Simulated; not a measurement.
Runs of the program on Ag. The structure is cubic, space group Im-3m (No. 229). The conventional cell has a = 3.311 Å, b = 3.311 Å, c = 3.311 Å, α = 90.00°, β = 90.00°, γ = 90.00°. Ag (site symmetry m-3m) has 8 Ag at 2.87 Å as nearest neighbours. This isn't the form of Ag at room conditions, which is fcc.

```csv
task,level,potentials or basis,spin,cell,k mesh,cutoff (eV),smearing,phonon path,pressure (GPa),relaxed volume (Å³/atom)
relaxation of cell and atoms,PBEsol+D3(BJ),"all-electron LAPW, scalar-relativistic",off,relaxed,11 × 11 × 11,-,fermi-dirac 0.05 eV,-,0.0,(b)
band structure,r2SCAN,"all-electron LAPW, scalar-relativistic",off,as given,11 × 11 × 11,244,fermi-dirac 0.05 eV,-,-3.7,-
relaxation of cell and atoms,PBEsol,"all-electron LAPW, scalar-relativistic",off,relaxed,11 × 11 × 11,-,fermi-dirac 0.05 eV,-,0.0,16.79
single point,PBEsol,"all-electron LAPW, scalar-relativistic",off,as given,11 × 11 × 11,245,gaussian 0.02 eV,-,-7.3,-
band structure,PBEsol,"all-electron LAPW, scalar-relativistic",off,as given,8 × 8 × 8,245,fermi-dirac 0.05 eV,-,-7.3,-
band structure,LDA,"all-electron LAPW, scalar-relativistic",off,as given,11 × 11 × 11,244,fermi-dirac 0.05 eV,-,(a),-
band structure,PBEsol,"all-electron LAPW, relativistic spinors","SOC, no magnetisation",as given,8 × 8 × 8,245,fermi-dirac 0.05 eV,-,-7.4,-
```

Alike in all rows: basis error allowed 0.001 eV/atom.

Question: Estimate the missing entries.

Answer: (a) -11.5; (b) 16.04.

Caveats: the k mesh is thin for a metal, which can move the energy by tens of meV per atom (some runs).

Not every run made on this cell is shown here.

Wall time of the runs: LDA band structure, 4.1 s; PBEsol single point, 4.3 s; PBEsol+D3(BJ) cell relaxation, 4.7 s; r2SCAN band structure, 5.3 s; PBEsol cell relaxation, 5.3 s; PBEsol band structure, 7.9 s; PBEsol band structure with spin-orbit coupling, 47 s. They ran on one thread of various AMD EPYC, Arm Neoverse and Intel Xeon processors. Each time covers all that its run computed. The hosts were shared with other jobs. The program was a development build.
